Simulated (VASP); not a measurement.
Crystal: YSb.

```xyz
2
Lattice="0.0000 3.0950 3.0950 3.0950 0.0000 3.0950 3.0950 3.0950 0.0000" Properties=species:S:1:pos:R:3 pbc="T T T"
Sb    0.0000    0.0000    0.0000
Y     3.0950    3.0950    3.0950
```

* Program: VASP 6.6.1
* Task: single point
* Functional: PBEsol
* Potentials or basis: VASP PAW PBE potentials, release 64 (Sb, Y_sv)
* Cutoff: 520 eV
* k mesh: 8 × 8 × 8
* Occupations: fermi-dirac, width 0.05 eV
* Spin: no spin polarisation

On this cell: pressure -2.1 GPa; largest force zero by symmetry; band gap on the k mesh none (metal or under the smearing width).

The same run follows on a disturbed copy (atoms moved at random, drawn with an rms of 0.05 Å):

```
Sb Y
1.0
     0.00000    3.09500    3.09500
     3.09500    0.00000    3.09500
     3.09500    3.09500    0.00000
Sb Y
1 1
Direct
  0.99456 0.00094 0.99519
  0.50423 0.49907 0.50558
```

What changes?

The energy (extrapolated to zero smearing) moves by +6.1 meV/atom; pressure -2.0 GPa; largest force 0.340 eV/Å; band gap on the k mesh none (metal or under the smearing width).

Forces in eV/Å, atoms in the order of the input:
```
Sb   0.124  0.295  0.113
Y   -0.124 -0.295 -0.113
```

Stress tensor (GPa, compression positive):
```
-2.04 -0.05 -0.02
-0.05 -1.81 -0.04
-0.02 -0.04 -2.04
```

Caveats: the PAW data sets were made with another functional, which shifts forces and pressure a little.

Run times: of two timed runs behind this (PBEsol single point; inputs of 2 atoms), the shorter needed 19 s of wall time and the longer 1.8 min, on one MPI rank of Intel Xeon Platinum 8559C (Emerald Rapids). Launch command: `mpirun -np 1 vasp_std > vasp.out`. The hosts were shared with other jobs.
